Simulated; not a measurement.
Input and command of a calculation (plane waves; scalar-relativistic PAW potentials unless the input names others):

```yaml
crystal:
  lattice:
    - [3.1802720062, -0.0327188478, 0.0327188478]
    - [-0.0327188478, 3.1802720062, -0.0327188478]
    - [0.0327188478, -0.0327188478, 3.1802720062]
  atoms:
    - { symbol: In, position: [0.0, 0.0, 0.0] }
    - { symbol: Pd, position: [0.5, 0.5, 0.5] }
basis:
  ecutwfc: "30 meV"
kpoints:
  mp_grid: { grid: [12, 12, 12] }
hamiltonian:
  xc: pbe
scf:
  occupations: { method: gaussian, width: 0.1 }
  max_iter: 50
output:
  forces: true
  eigenvalues: true
  stress: true
```

```bash
dft run input.yaml --threads 1 --pin off --max-ram 1331MiB --backend cpu --events-out ev --progress --plain --runs-dir out
```

Task: What will the program do with this input?

Result: The program refuses it, because of a cutoff in the wrong unit (basis.ecutwfc: 420 → "30 meV"). With the sound run's settings it is accepted.

Abridged log:
```
Error: inconsistent input (basis.ecutwfc, kpoints): the smallest per-k basis holds n_pw = 0 plane waves (k-point 1, counted from 0 among those solved) but the deck needs at least 17 band(s) per channel, and no run solves more bands than the smallest per-k basis has plane waves; raise basis.ecutwfc until the smallest per-k basis, which caps the automatic band count, holds at least 17 plane waves
```